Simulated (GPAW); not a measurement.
# CuO (Tenorite) (C2/c) in GPAW: reference runs

Aim: a first look at CuO (Tenorite) with PBE, on the cell as given.

Program: GPAW 26.7.0. These are calculated values, not measurements. Logs are shortened: lines on timing, memory, paths and dates and some standing lists are left out, and cuts for length are marked. The log counts tension as positive stress, the text compression.

**1. Starting point**

Symmetry: C2/c, No. 15, monoclinic system. The conventional cell has a = 4.684 Å, b = 3.423 Å, c = 5.129 Å, α = 90.00°, β = 99.54°, γ = 90.00°. Cu (site symmetry -1) has 4 O at 1.95 to 1.96 Å as nearest neighbours. O (site symmetry 2) is surrounded by 4 Cu at 1.95 to 1.96 Å.

**2. Single point, PBE**

Input file run.py:

```python
from ase import Atoms
from ase.dft.bandgap import bandgap
from ase.io import write
from ase.units import GPa
from gpaw import GPAW, PW

atoms = Atoms(['Cu', 'Cu', 'O', 'O'],
              cell=[[2.34185, -1.7113, 0.0],
                    [2.34185, 1.7113, 0.0],
                    [-0.8500274268, 0.0, 5.0578693947]],
              scaled_positions=[[0.5, 0.0, 0.5],
                                [0.0, 0.5, 0.0],
                                [0.4184, 0.5816, 0.75],
                                [0.5816, 0.4184, 0.25]],
              pbc=True)

calc = GPAW(mode=PW(800),
            xc='PBE',
            kpts={'size': (10, 10, 5), 'gamma': True},
            occupations={'name': 'fermi-dirac', 'width': 0.05},
            nbands=33,
            convergence={'density': 1e-05, 'energy': 1e-05},
            maxiter=150,
            txt='gpaw.txt')
atoms.calc = calc
energy = atoms.get_potential_energy()
forces = atoms.get_forces()
stress = atoms.get_stress()
calc.write('gs.gpw')
write('result.traj', atoms)
print(f'Energy: {energy:.6f} eV')
print('Forces (eV/A):')
print(forces.round(4))
print('Stress (GPa):', (stress / GPa).round(3))
print('Fermi level:', round(calc.get_fermi_level(), 4), 'eV')
print(f'Gap: {bandgap(calc)[0]:.4f} eV, direct: {bandgap(calc, direct=True)[0]:.4f} eV')
```

Potentials or basis: GPAW PAW data sets (gpaw-data 1.2.1), pw.

On the command line:

```sh
> OMP_NUM_THREADS=1 python run.py
```

gpaw.txt:

```text
__  _  _
 | _ |_)|_||  |
 |__||  | ||/\| - 26.7.0

Input parameters:
  mode=PW(ecut=800.0),
  convergence={'density': 1e-05, 'energy': 1e-05},
  kpts=MonkhorstPack(size=(10, 10, 5), gamma=True),
  maxiter=150,
  nbands=33,
  occupations=Occupations(name='fermi-dirac', width=0.05),
  xc=XC(name='PBE')

Diagonalizing LCAO Hamiltonian
Converting LCAO to pw mode

          O

       Cu
           O
         Cu

Atoms  # Å, Bohr magnetons
|   | symbol |        x |         y |        z |    initial magnetic moments |
|---|--------|----------|-----------|----------|-----------------------------|
| 0 |     Cu | 0.745911 | -0.855650 | 2.528935 | ( 0.0000,  0.0000,  0.0000) |
| 1 |     Cu | 1.170925 |  0.855650 | 0.000000 | ( 0.0000,  0.0000,  0.0000) |
| 2 |      O | 1.704329 |  0.279284 | 3.793402 | ( 0.0000,  0.0000,  0.0000) |
| 3 |      O | 2.129343 | -0.279284 | 1.264467 | ( 0.0000,  0.0000,  0.0000) |

Unit cell  # Å
| periodic |         x |         y |        z |  lengths |    angles |
|----------|-----------|-----------|----------|----------|-----------|
|      yes |  2.341850 | -1.711300 | 0.000000 | 2.900484 | 97.690119 |
|      yes |  2.341850 |  1.711300 | 0.000000 | 2.900484 | 97.690119 |
|      yes | -0.850027 |  0.000000 | 5.057869 | 5.128800 | 72.314715 |

Number of symmetries: 2
Symmetry operations  # r_c * U_cc + t_c -> r_c
|   | kind |            matrix            |
|---|------|------------------------------|
| 0 |  E   |  1, 0, 0,  0, 1, 0,  0, 0, 1 |
| 1 |  i   | -1, 0, 0,  0,-1, 0,  0, 0,-1 |

BZ-sampling:
  Number of BZ points: 500
  Number of IBZ points: 252

  Monkhorst-Pack size: [10, 10, 5]
  Monkhorst-Pack shift: [0.05, 0.05, 0.0]

K-points  # in reciprocal-cell coordinates
|     |                                coordinates |     weight |
|-----|--------------------------------------------|------------|
|   0 | (  0.00000000,   0.00000000,   0.00000000) | 0.00200000 |
|   1 | (  0.00000000,   0.00000000,   0.20000000) | 0.00400000 |
|   2 | (  0.00000000,   0.00000000,   0.40000000) | 0.00400000 |
|   3 | (  0.00000000,   0.10000000,  -0.40000000) | 0.00400000 |
|   4 | (  0.00000000,   0.10000000,  -0.20000000) | 0.00400000 |
|   5 | (  0.00000000,   0.10000000,   0.00000000) | 0.00400000 |
|   6 | (  0.00000000,   0.10000000,   0.20000000) | 0.00400000 |
|   7 | (  0.00000000,   0.10000000,   0.40000000) | 0.00400000 |
|   8 | (  0.00000000,   0.20000000,  -0.40000000) | 0.00400000 |
|   9 | (  0.00000000,   0.20000000,  -0.20000000) | 0.00400000 |
| ... |                                            |            |
| 251 | (  0.50000000,   0.50000000,   0.40000000) | 0.00400000 |

Plane wave coefficients: 2099
Cutoff: 800.0 eV

Spin-components: 1 (collinear spins)
Bands:           33
Projectors:      22
Spin-degeneracy: 2
Datatype:        complex128

Density:
  Valence electrons: 34.0
  Components: 1
  Grid points: [20 20 35]
  Charge: 0.0  # |e|

Potential:
  Grid points: [20 20 35]

species:
  Cu:
    name:    Copper
    Z:       29.0
    valence: 11
    core:    18
    charge:  0.0  # [|e|]
    compensation charges:
      type: gauss
      rc: 0.33  # [Å]
      lmax: 2
    cutoffs:
      filter: 2.06  # [Å]
      core: 2.43  # [Å]
    projectors
    | kind |    occ | energy [eV] | rcut [Å] |
    |------|--------|-------------|----------|
    |   4s |  1.000 |      -4.609 |    1.164 |
    |   4p |  0.000 |      -0.698 |    1.164 |
    |   3d | 10.000 |      -5.039 |    1.058 |
    |    s |        |      22.603 |    1.164 |
    |    p |        |      26.513 |    1.164 |
    |    d |        |      22.172 |    1.058 |

    Using partial waves for Cu as LCAO basis

  O:
    name:    Oxygen
    Z:       8.0
    valence: 6
    core:    2
    charge:  0.0  # [|e|]
    compensation charges:
      type: gauss
      rc: 0.21  # [Å]
      lmax: 2
    cutoffs:
      filter: 1.17  # [Å]
      core: 0.83  # [Å]
    projectors
    | kind |    occ | energy [eV] | rcut [Å] |
    |------|--------|-------------|----------|
    |   2s |  2.000 |     -23.961 |    0.688 |
    |   2p |  4.000 |      -9.029 |    0.598 |
    |    s |        |       3.251 |    0.688 |
    |    p |        |      18.182 |    0.598 |
    |    d |        |       0.000 |    0.619 |

    Using partial waves for O as LCAO basis

Reference energy: -94124.608285  # eV

eigensolver:
  PPCG
  Converge bands: occupied
  niter=2

density mixing:
  MSR1-Mixer
  Pratt-step length: 0.05
  Maximum mixing coefficient: 0.75
  Old densities: 10
  SVD Regularization: 0.005
  Good broyden scale: 1.0
  Trust region scale: 1.0
  Backstep threshold: 4.0
  History deletion threshold: 6.0
  Fourier metric: weight=20.0, sigma=0.015

occupation numbers:
  Fermi-Dirac:
    width: 0.0500  # eV

poisson solver:
  ecut: 6400.0  # eV

xc functional:
  name: PBE with 2 nearest neighbor stencil

convergence criteria:
- Maximum integral of absolute [dens]ity change: 1e-05 electrons / valence electron
- Maximum [total energy] change in last 3 cyles: 1e-05 eV / valence electron
- Maximum integral of absolute [eigenst]ate change: 4e-08 eV^2 / valence electron
maximum number of iterations: 150

SCF iterations
|iter     | |      energy | eigst |  dens |
|---------|-|-------------|-------|-------|
|iter:   1| |  -25.868688 | +0.20 |       |
|iter:   2| |  -23.368724 | -1.83 | -0.89 |
|iter:   3| |  -19.877036 | -1.21 | -0.99 |
|iter:   4| |  -19.830925 | -3.30 | -1.59 |
|iter:   5| |  -20.007728 | -2.79 | -1.73 |
|iter:   6| |  -19.796679 | -2.89 | -1.52 |
|iter:   7| |  -19.792624 | -3.64 | -2.40 |
|iter:   8| |  -19.792419 | -5.22 | -2.80 |
|iter:   9| |  -19.792435c| -5.96 | -3.20 |
|iter:  10| |  -19.792434c| -6.69 | -3.64 |
|iter:  11| |  -19.792433c| -8.06c| -4.43 |
|iter:  12| |  -19.792433c| -8.23c| -5.08c|

Converged in 12 steps
Energy contributions relative to reference atoms: (reference = -94124.608285)

Energy contributions:
  Kinetic:           2.218274
  Coulomb:          -7.469395
  Zero:              0.628706
  External:          0.000000
  Xc:              -15.160404
  Entropy:          -0.019228
  Spinorbit:         0.000000
  ----------------------------
  Free energy:     -19.802047
  Extrapolated:    -19.792433

dipole moment: (-8.311200, -0.000000, -10.965194)  # |e|*Ang

Fermi level: 6.547
Eigenvalues  # (at kpt = [0.000, 0.000, 0.000])
| band index |      eig [eV] | occ [0-2] |
|------------|---------------|-----------|
|          0 |       -13.381 |     2.000 |
|        ... |               |           |
|          8 |         3.469 |     2.000 |
|          9 |         3.560 |     2.000 |
|         10 |         3.869 |     2.000 |
|         11 |         3.916 |     2.000 |
|         12 |         4.148 |     2.000 |
|         13 |         4.314 |     2.000 |
[... 8 lines left out ...]
|         22 |        22.255 |     0.000 |
|         23 |        22.986 |     0.000 |
|        ... |               |           |
|         32 |        30.110 |     0.000 |

No gap
No difference between direct/indirect transitions

Forces  # eV/Ang
|        x |        y |        z |
|----------|----------|----------|
|  0.00000 |  0.00000 |  0.00000 |  # Cu   0
|  0.00000 |  0.00000 |  0.00000 |  # Cu   1
| -0.00001 | -0.17494 | -0.00009 |  # O    2
|  0.00001 |  0.17494 |  0.00009 |  # O    3

Stress tensor  # eV/Ang^3
|         x |         y |         z |
|-----------|-----------|-----------|
| -0.049534 | -0.000000 |  0.009783 |
| -0.000000 | -0.050901 | -0.000000 |
|  0.009783 | -0.000000 | -0.047356 |

# Writing to gs.gpw (mode='')
```

Run time: 5 min. Hardware: 1 thread of Arm Neoverse V2, shared host; peak memory 0.55 GiB.

What came out:

* Free energy: -19.8020 eV
* Pressure: 7.9 GPa
* Largest force: 0.175 eV/Å
* Band gap on the k mesh: none (metal or under the smearing width)

Forces on the atoms (eV/Å):
```
Cu   0.000  0.000  0.000
Cu   0.000  0.000  0.000
O    0.000 -0.175  0.000
O    0.000  0.175  0.000
```

Stress tensor (GPa, compression positive):
```
 7.94  0.00 -1.57
 0.00  8.16  0.00
-1.57  0.00  7.59
```

Levels at points of the mesh, in eV from the Fermi level:
| k point | band 13 | band 14 | band 15 | band 16 | band 17 | band 18 | band 19 | band 20 | band 21 | band 22 |
| --- | --- | --- | --- | --- | --- | --- | --- | --- | --- | --- |
| (0.00, 0.00, 0.00) | -2.40 | -2.23 | -2.17 | -1.67 | 0.21 | 0.94 | 1.72 | 6.04 | 8.17 | 13.38 |
| (0.00, 0.50, 0.00) | -2.07 | -1.61 | -1.52 | -1.42 | 0.01 | 0.25 | 4.86 | 6.31 | 6.95 | 11.12 |
| (0.50, 0.00, 0.00) | -2.07 | -1.61 | -1.52 | -1.42 | 0.01 | 0.25 | 4.86 | 6.31 | 6.95 | 11.12 |
| (0.50, 0.50, 0.00) | -2.15 | -2.14 | -1.67 | -1.23 | -0.67 | 1.07 | 3.34 | 7.10 | 8.51 | 10.03 |

Caveat: with this Cu data set, volumes or pressures lay over 1.5 % or 2 GPa off other programs in two to four cells of ten; the run has no spin polarisation; semilocal functionals often make such compounds metallic where correlation or magnetic order opens a gap, which also shifts bond lengths.
